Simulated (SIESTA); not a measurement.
# TiAs under changes of volume

One of the cells (18.017 Å³/atom); the others are scaled copies at fixed shape and fractional positions:

```
CELL_PARAMETERS angstrom
3.70456 0.00000 0.00000
-1.85228 3.20824 0.00000
0.00000 0.00000 6.06356
ATOMIC_POSITIONS crystal
As 0.33333 0.66667 0.25000
As 0.66667 0.33333 0.75000
Ti 0.00000 0.00000 0.00000
Ti 0.00000 0.00000 0.50000
```

The cell is a database's computed one.

- Program: SIESTA 5.4.2
- Functional: PBEsol
- Potentials or basis: PseudoDojo 0.4 standard (PBEsol files)
- Basis: DZP (energy shift 0.003 Ry; two zetas on semicore shells)
- Grid cutoff: 800 Ry
- Energy shift: 0.003 Ry
- k mesh: 8 × 8 × 5
- Occupations: fermi-dirac, width 0.05 eV
- Spin: no spin polarisation

```tsv
volume (Å³/atom)	energy over the lowest point (meV/atom)	pressure (GPa)
16.603	16.06	6.7
16.957	4.69	3.6
17.310	0.00	0.8
18.017	8.10	-4.0
18.370	?	?
18.723	35.01	-8.0
```

Question: What does the run at 18.370 Å³/atom give?

Answer: Energy over the lowest point 19.39 meV/atom; pressure -6.1 GPa.

Worked out: A Birch-Murnaghan fit of order 3 (a polynomial in V^(-2/3)) to the other rows has its minimum at 17.40 Å³/atom with B0 = V·E''(V) = 130 GPa and B' = 4.9 at fixed shape and positions, which overstates the stiffness. It gives 19.47 meV/atom at 18.370 Å³/atom, against the run's 19.39, and -dE/dV = -6.1 GPa, against -6.1.

Energies are extrapolated to zero smearing.

Caveats: the basis of atomic orbitals isn't converged, which shifts pressures, moduli and gaps.

Run times: 6 timed runs behind this (PBEsol single point; inputs of 4 atoms) took 81 s to 2.4 min of wall time each (median 1.7 min), on one thread of Intel Xeon 6975P-C (Granite Rapids). Launch command of the longest: `siesta TiAs.fdf > TiAs.out 2>&1`. The hosts were shared with other jobs, which can slow a run.
